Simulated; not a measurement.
Sn₂SeS: short molecular dynamics at 450 K

These are results of an electronic-structure code, DFT PBEsol, scalar-relativistic, plane waves, PAW, not measurements. The runs took a 420 eV cutoff, a shifted (0.5, 0.5, 0.0 steps) 2×2×1 mesh and Fermi–Dirac smearing (0.039 eV). The mesh is coarse. No spin polarisation.

16 atoms, starting at 1.01 times the perfect crystal's volume (space group Pmc2_1, the cell as given, not relaxed at this level); constant energy, velocities drawn at 450 K, fixed cell; 36 steps of 3 fs. The run is short and not equilibrated.

First frame:

```
Sn Se S
1.0
     4.05192   -4.66721    0.00000
     4.05192    4.66721    0.00000
     0.00000    0.00000   11.52780
Sn Se S
8 4 4
Cartesian
  4.0519 -4.1753 7.1177
  4.0519 0.4919 7.1177
  4.0519 -0.4919 1.3538
  4.0519 4.1753 1.3538
  2.0260 1.6735 4.3468
  6.0779 1.6735 4.3468
  6.0779 -1.6735 10.1107
  2.0260 -1.6735 10.1107
  4.0519 -1.1351 4.0664
  4.0519 3.5321 4.0664
  4.0519 -3.5321 9.8303
  4.0519 1.1351 9.8303
  6.0779 -1.1923 7.5247
  2.0260 -1.1923 7.5247
  2.0260 1.1923 1.7608
  6.0779 1.1923 1.7608
```

```yaml
Mean_temperature_over_the_second_half: 384 K
Mean_pressure_over_the_second_half_kinetic_part_included: -3.0 GPa
Mean_potential_energy_above_the_perfect_crystal_as_given_at_volume_ratio_1;_besides_heat_the_difference_comes_from_the_crystal's_own_forces_of_up_to_0.52_eV/Å_and_pressure_of_-1.0_GPa;_its_own_run_had_another_smearing_without_effect_beside_its_gap: 10 meV/atom
Drift_of_the_conserved_energy_over_the_run: 0.016 meV/atom
Mean-square_drift_of_S_from_first_to_last_step_mean_shift_of_all_atoms_removed: 0.12 Å²
Mean-square_drift_of_Se_from_first_to_last_step_mean_shift_of_all_atoms_removed: 0.12 Å²
Mean-square_drift_of_Sn_from_first_to_last_step_mean_shift_of_all_atoms_removed: 0.05 Å²
```

Pair distribution functions g(r), second half of the run, up to half the cell's height:

| r (Å) | S-Sn | Se-Sn |
| --- | --- | --- |
| 2.45 | 0.0 | 0.0 |
| 2.55 | 1.1 | 0.0 |
| 2.65 | 5.7 | 1.1 |
| 2.75 | 6.6 | 6.8 |
| 2.85 | 3.4 | 2.5 |
| 2.95 | 0.6 | 4.2 |

Along the run (potential energy from its first value; pressure with the kinetic part):

```csv
t (fs),T (K),ΔE_pot (meV/atom),P (GPa)
0.0,450,0.0,-1.3
3.0,450,0.0,-1.4
6.0,445,0.7,-1.4
9.0,435,1.8,-1.5
12.0,422,3.4,-1.5
15.0,407,5.3,-1.6
18.0,389,7.4,-1.6
21.0,371,9.6,-1.7
24.0,353,11.8,-1.8
27.0,336,13.9,-1.8
30.0,320,15.8,-1.9
33.0,308,17.3,-1.9
36.0,298,18.5,-2.0
39.0,291,19.3,-2.1
42.0,287,19.8,-2.2
45.0,286,19.9,-2.3
48.0,288,19.7,-2.3
51.0,292,19.1,-2.4
54.0,299,18.4,-2.5
57.0,306,17.4,-2.6
60.0,316,16.3,-2.7
63.0,326,15.1,-2.8
66.0,337,13.8,-2.9
69.0,348,12.4,-3.0
72.0,359,11.0,-3.1
75.0,371,9.6,-3.1
78.0,382,8.3,-3.2
81.0,393,7.0,-3.2
84.0,403,5.7,-3.3
87.0,413,4.5,-3.3
90.0,422,3.5,-3.3
93.0,429,2.6,-3.3
96.0,435,1.8,-3.2
99.0,439,1.4,-3.2
102.0,441,1.1,-3.1
105.0,440,1.2,-3.1
108.0,437,1.6,-3.0
```

Cost: 1 run of about 7.1 core-minutes (earlier runs that led there not counted), on Arm Neoverse V1 (shared hosts).